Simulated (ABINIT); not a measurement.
LuH2:

```
CELL_PARAMETERS angstrom
0.00000 2.51650 2.51650
2.51650 0.00000 2.51650
2.51650 2.51650 0.00000
ATOMIC_POSITIONS crystal
Lu 0.00000 0.00000 0.00000
H 0.75000 0.75000 0.75000
H 0.25000 0.25000 0.25000
```

| Property | Result |
| --- | --- |
| Program | ABINIT 10.8.3 (patched build) |
| Task | single point |
| Functional | PBE |
| Potentials or basis | JTH PAW PBE v2.0 |
| Cutoff | 680 eV |
| k mesh | 9 × 9 × 9 |
| Occupations | fermi-dirac, width 0.05 eV |
| Spin | no spin polarisation |

On this cell: pressure -0.5 GPa; largest force zero by symmetry; band gap on the k mesh none (metal or under the smearing width).

The same run follows on a disturbed copy (atoms moved at random, drawn with an rms of 0.05 Å):

```
Lu H
1.0
     0.00000    2.51650    2.51650
     2.51650    0.00000    2.51650
     2.51650    2.51650    0.00000
Lu H
1 2
Direct
  0.99041 0.99416 0.01584
  0.75380 0.73408 0.77011
  0.23361 0.26464 0.24850
```

Problem. What does the disturbed cell give?

Solution. The energy (extrapolated to zero smearing) moves by +5.7 meV/atom; pressure -0.4 GPa; largest force 0.335 eV/Å; band gap on the k mesh none (metal or under the smearing width).

Forces in eV/Å, atoms in the order of the input:
```
Lu   0.006 -0.057  0.137
H    0.065 -0.238  0.005
H   -0.071  0.295 -0.142
```

Stress tensor (GPa, compression positive):
```
-0.35 -0.47  1.74
-0.47 -0.42 -0.44
 1.74 -0.44 -0.37
```

Time and hardware: of two timed runs behind this (PBE single point; inputs of 3 atoms), the shorter took 99 s of wall time and the longer 17 min, on one thread of Arm Neoverse V1. Launch command: `abinit run.abi > log 2>&1`. The hosts were shared with other jobs.
